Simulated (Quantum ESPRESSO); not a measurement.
The system is ZrSiO4 (Zircon).

```
CELL_PARAMETERS angstrom
-3.30350 3.30350 2.99100
3.30350 -3.30350 2.99100
3.30350 3.30350 -2.99100
ATOMIC_POSITIONS crystal
Zr 0.00000 0.00000 0.00000
Zr 0.75000 0.25000 0.50000
Si 0.50000 0.50000 0.00000
Si 0.25000 0.75000 0.50000
O 0.67970 0.49580 0.81610
O 0.24580 0.92970 0.31610
O 0.67970 0.86360 0.18390
O 0.61360 0.92970 0.68390
O 0.07030 0.38640 0.31610
O 0.50420 0.32030 0.18390
O 0.07030 0.75420 0.68390
O 0.13640 0.32030 0.81610
```

Base run:

| Item | Value |
| --- | --- |
| Program | Quantum ESPRESSO 7.5 |
| Functional | PBEsol |
| Potentials or basis | PseudoDojo 0.4.1 SR PBEsol standard |
| Cutoff | 1143 eV |
| Density cutoff | 4572 eV |
| k mesh | 4 × 4 × 4 |
| Occupations | fermi-dirac, width 0.05 eV |
| Spin | no spin polarisation |

Its results: band gap on the k mesh 4.71 eV, indirect (least direct gap 4.94 eV); pressure 0.2 GPa; largest force 0.320 eV/Å.

**Question.** The run is repeated on the same cell with these changes: functional from PBEsol to PBE; potentials or basis from PseudoDojo 0.4.1 SR PBEsol standard to PseudoDojo 0.4.1 SR PBE standard. What comes out?

**Answer.** Band gap on the k mesh 4.77 eV, indirect (least direct gap 4.98 eV); pressure 6.0 GPa; largest force 0.278 eV/Å.

Caveats: the Wannier minimisation didn't converge (some runs).

Of two timed runs behind this (inputs of 12 atoms), the shorter took 24 min of wall time and the longer 35 min, on one thread of Arm Neoverse V1. The hosts were shared with other jobs.
